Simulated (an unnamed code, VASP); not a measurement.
# KHO: VASP beside the unnamed code

```
K H O
1.0
     5.64683    0.00000    0.00000
     0.00000    3.96830    0.00000
    -3.02031    0.00000    7.24778
K H O
4 4 4
Direct
  0.72030 0.24637 0.43483
  0.72030 0.25363 0.93483
  0.27970 0.75363 0.56517
  0.27970 0.74637 0.06517
  0.06644 0.38749 0.26556
  0.06644 0.11251 0.76556
  0.93356 0.61251 0.73444
  0.93356 0.88749 0.23444
  0.20735 0.22894 0.28740
  0.20735 0.27106 0.78740
  0.79265 0.77106 0.71260
  0.79265 0.72894 0.21260
```

The cell comes from a database or a generator and needn't be the stable form of this composition.

Alike in both runs: task electric field gradients; functional PBE; k mesh 5 × 6 × 3; occupations fermi-dirac, width 0.02 eV; no spin polarisation.

|  | VASP | unnamed code |
| --- | --- | --- |
| version | VASP 6.6.1 | unnamed code |
| potentials or method | VASP PAW PBE potentials, release 64 (K_sv, H, O) | plane-wave PAW, scalar-relativistic |
| plane-wave cutoff (eV) | 520 | 420 |
| valence electrons in the cell | 64 | 64 |

The unnamed code gave:

* gap on the k mesh at the Fermi level (eV): 3.99
* pressure (GPa): 2.2
* largest component of the traceless stress (GPa): 0.28
* rms of the force components (eV/Å): 0.149
* Vzz of the field gradient on the site that differs most (V/Å²): 114.2

Q: What did VASP give for the same quantities?

A: gap on the k mesh at the Fermi level (eV): 3.98; pressure (GPa): 2.4; largest component of the traceless stress (GPa): 0.37; rms of the force components (eV/Å): 0.205; Vzz of the field gradient on the site that differs most (V/Å²): 112.6.

Atom by atom the forces differ by 0.057 eV/Å (rms over components). With one functional, cell and mesh, what is left measures potentials, basis and numerics.

Caveats: an odd mesh through Γ misses points on the zone boundary, where band edges often lie. As with any semilocal functional, this PBE gap is likely too small.

Cost of the runs:

- unnamed code: 24 s of wall time on 1 thread of an Intel Xeon Platinum 8375C (Ice Lake), started by `dft run input.yaml --threads 1 --pin off --max-ram 2560MiB --backend cpu --events-out ev --progress --plain --runs-dir out`.

Each run was timed once on a shared host, so it is rough. A run may also have computed things that aren't shown. The unnamed code was a development build.
